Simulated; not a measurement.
Structures of ZnO: which is lowest?

Plane-wave DFT with scalar-relativistic PAW potentials, cutoff 420 eV, Γ-centred meshes chosen by cell and gap, Gaussian smearing with energies taken to zero width. Every cell was relaxed (cell and atoms) in a run of its own, within the symmetry of its start. Functional: PBE.

Relaxed structures (starts from databases or built by putting these elements on another compound's sites):
A. F-43m, 2 atoms in the computed cell, a = 4.618 Å; sites (symmetry × multiplicity) Zn -43m × 4, O -43m × 4; start: database
B. Fm-3m, 2 atoms in the computed cell, a = 4.329 Å; sites (symmetry × multiplicity) Zn m-3m × 4, O m-3m × 4; start: built
C. P4_2/mnm, 8 atoms in the computed cell, a = 5.608 Å, c = 3.279 Å; sites (symmetry × multiplicity) Zn m.2m × 4, O m.2m × 4; start: database
D. P6_3/mmc, 24 atoms in the computed cell, a = 3.047 Å, c = 30.385 Å; sites (symmetry × multiplicity) Zn -3m. × 2 + -6m2 × 2 + 3m. × 4 + 3m. × 4, O 3m. × 4 + 3m. × 4 + 3m. × 4; start: database
E. P6_3mc, 4 atoms in the computed cell, a = 3.279 Å, c = 5.293 Å; sites (symmetry × multiplicity) Zn 3m. × 2, O 3m. × 2; start: database

Rank them by energy. Could pressure change the order?

```csv
structure,group,E − E(lowest) (meV/atom),V (Å³/atom),gap on mesh (eV)
E,P6_3mc,0.0,12.32,0.74
A,F-43m,7.1,12.31,0.64
C,P4_2/mnm,22.6,12.89,0.76
B,Fm-3m,153,10.14,0.75
D,P6_3/mmc,179,10.18,0.56
```

E is lowest, 7 meV/atom under A. B is denser by 2.18 Å³/atom, so pressure favours it: ΔE/ΔV, with ΔE in eV and 1 eV/Å³ = 160.2 GPa, gives about 11 GPa for equal enthalpy if both cells were rigid, a rough figure since the two compress differently. Other structures may lie lower than all of these, and vibrations aren't counted.

Cost: 5 timed runs behind this (PBE cell relaxation; inputs of 2 to 24 atoms) took 4.3 s to 4.7 min of wall time each (median 45 s), on 1 to 4 threads of various AMD EPYC, Arm Neoverse and Intel Xeon processors. Launch command of the longest: `dft run input.yaml --threads 4 --pin off --max-ram 9216MiB --backend cpu --events-out ev --progress --plain --runs-dir out`. The hosts were shared, so the times are rough. The program was a development build.
